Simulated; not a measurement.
Yb under changes of volume

One of the cells (41.281 Å³/atom); the others are scaled copies at fixed shape and fractional positions:

```
Yb
1.0
     0.00000    2.74310    2.74310
     2.74310    0.00000    2.74310
     2.74310    2.74310    0.00000
Yb
1
Cartesian
  0.0000 0.0000 0.0000
```

```yaml
Program: an electronic-structure code
Functional: r2SCAN
Potentials_or_basis: all-electron LAPW, scalar-relativistic
Cutoff: 171 eV (chosen from the basis error)
Basis_error_allowed: 0.001 eV/atom
k_mesh: 8 × 8 × 8
Occupations: fermi-dirac, width 0.05 eV
Spin: collinear spin, ferromagnetic start
Starting_moments: "[1.0] μB"
```

```tsv
volume (Å³/atom)	energy over the lowest point (meV/atom)	pressure (GPa)
38.805	0.00	-1.6
39.630	9.74	-1.9
40.456	20.87	-2.2
41.281	?	?
42.107	46.76	-2.6
42.933	61.28	-2.8
43.758	76.67	-3.0
```

Q: What does the run at 41.281 Å³/atom give?

A: Energy over the lowest point 33.25 meV/atom; pressure -2.4 GPa.

Worked out: A Birch-Murnaghan fit of order 3 (a polynomial in V^(-2/3)) to the other rows has no minimum within the range. It gives 33.25 meV/atom at 41.281 Å³/atom, against the run's 33.25, and -dE/dV = -2.5 GPa, against -2.4.

Energies are extrapolated to zero smearing.

Caveats: an open f shell can end in a state above the lowest; the starting moments weren't kept.

The runs don't all hold the same shells in valence.

Cost: 7 timed runs behind this (r2SCAN single point) took 19 to 52 s of wall time each (median 33 s), on 2 threads of Arm Neoverse V2. Launch command: `dft run input.yaml --threads 2 --pin off --max-ram 6144MiB --backend cpu --events-out ev --progress --plain --runs-dir out`. The hosts were shared, so the times are rough. The program was a development build.
